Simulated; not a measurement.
A relaxation computed with an electronic-structure code, from input to last step.

```yaml
crystal:
  lattice:
    - [0.0, 3.7711580356, 3.7711580356]
    - [3.7711580356, 0.0, 3.7711580356]
    - [3.7711580356, 3.7711580356, 0.0]
  atoms:
    - { symbol: Ca, position: [0.25, 0.25, 0.25] }
    - { symbol: Ca, position: [0.0, 0.0, 0.0] }
    - { symbol: Ir, position: [0.625, 0.625, 0.625] }
    - { symbol: Ir, position: [0.125, 0.625, 0.625] }
    - { symbol: Ir, position: [0.625, 0.125, 0.625] }
    - { symbol: Ir, position: [0.625, 0.625, 0.125] }
basis:
  ecutwfc: 420
kpoints:
  mp_grid: { grid: [8, 8, 8] }
hamiltonian:
  xc: pbe
scf:
  occupations: { method: gaussian, width: 0.1 }
output:
  forces: true
  stress: true
  eigenvalues: true
  write_density: true
  write_potential: true
  elf: true
  volumetric_format: npy
relax:
  adjacent_minimum: "off"
  f_tol: 0.005
  max_steps: 80
  cell: { stress_tol: 0.05 }
```

```bash
dft run input.yaml --threads 2 --pin off --max-ram 5120MiB --backend cpu --events-out ev --progress --plain --runs-dir out
```

Theory: DFT PBE, scalar-relativistic, plane waves, PAW.

Of 5 frames 4 are shown, positions in Å and forces in eV/Å; the SCF threshold varies from step to step. Steps run on the plane waves of an earlier cell, with a Pulay correction in the pressure. The basis is chosen afresh for the last frame, the zero of the energies, and at times for earlier ones too; energy and pressure step there, also at an unchanged geometry. The mark taken_back stands on steps that the optimiser undid.

```xyz
6
Lattice="0.0000 3.7712 3.7712 3.7712 0.0000 3.7712 3.7712 3.7712 0.0000" Properties=species:S:1:pos:R:3:forces:R:3 pbc="T T T" step=1 free_energy_over_end_meV_per_atom=1.93 pressure_GPa=2.45
Ca    1.8856    1.8856    1.8856    0.0000    0.0000    0.0000
Ca    0.0000    0.0000    0.0000    0.0000    0.0000    0.0000
Ir    4.7139    4.7139    4.7139    0.0000    0.0000    0.0000
Ir    4.7139    2.8284    2.8284    0.0000    0.0000    0.0000
Ir    2.8284    4.7139    2.8284    0.0000    0.0000    0.0000
Ir    2.8284    2.8284    4.7139    0.0000    0.0000    0.0000
6
Lattice="0.0000 3.8150 3.8150 3.8150 0.0000 3.8150 3.8150 3.8150 0.0000" Properties=species:S:1:pos:R:3:forces:R:3 pbc="T T T" step=2 free_energy_over_end_meV_per_atom=4.02 pressure_GPa=-3.23 taken_back
Ca    1.9075    1.9075    1.9075    0.0000    0.0000    0.0000
Ca    0.0000    0.0000    0.0000    0.0000    0.0000    0.0000
Ir    4.7687    4.7687    4.7687    0.0000    0.0000    0.0000
Ir    4.7687    2.8612    2.8612    0.0000    0.0000    0.0000
Ir    2.8612    4.7687    2.8612    0.0000    0.0000    0.0000
Ir    2.8612    2.8612    4.7687    0.0000    0.0000    0.0000
6
Lattice="0.0000 3.7898 3.7898 3.7898 0.0000 3.7898 3.7898 3.7898 0.0000" Properties=species:S:1:pos:R:3:forces:R:3 pbc="T T T" step=3 free_energy_over_end_meV_per_atom=0.08 pressure_GPa=-0.09
Ca    1.8949    1.8949    1.8949    0.0000    0.0000    0.0000
Ca    0.0000    0.0000    0.0000    0.0000    0.0000    0.0000
Ir    4.7373    4.7373    4.7373    0.0000    0.0000    0.0000
Ir    4.7373    2.8424    2.8424    0.0000    0.0000    0.0000
Ir    2.8424    4.7373    2.8424    0.0000    0.0000    0.0000
Ir    2.8424    2.8424    4.7373    0.0000    0.0000    0.0000
6
Lattice="0.0000 3.7891 3.7891 3.7891 0.0000 3.7891 3.7891 3.7891 0.0000" Properties=species:S:1:pos:R:3:forces:R:3 pbc="T T T" step=5 free_energy_over_end_meV_per_atom=0.00 pressure_GPa=-0.01
Ca    1.8946    1.8946    1.8946    0.0000    0.0000    0.0000
Ca    0.0000    0.0000    0.0000    0.0000    0.0000    0.0000
Ir    4.7364    4.7364    4.7364    0.0000    0.0000    0.0000
Ir    4.7364    2.8418    2.8418    0.0000    0.0000    0.0000
Ir    2.8418    4.7364    2.8418    0.0000    0.0000    0.0000
Ir    2.8418    2.8418    4.7364    0.0000    0.0000    0.0000
```

It took 13 s on 2 threads of Intel(R) Xeon(R) 6975P-C (Granite Rapids), on a shared host, peak memory 0.54 GiB.

Spin–orbit coupling is left out, which can shift energies with elements as heavy as these.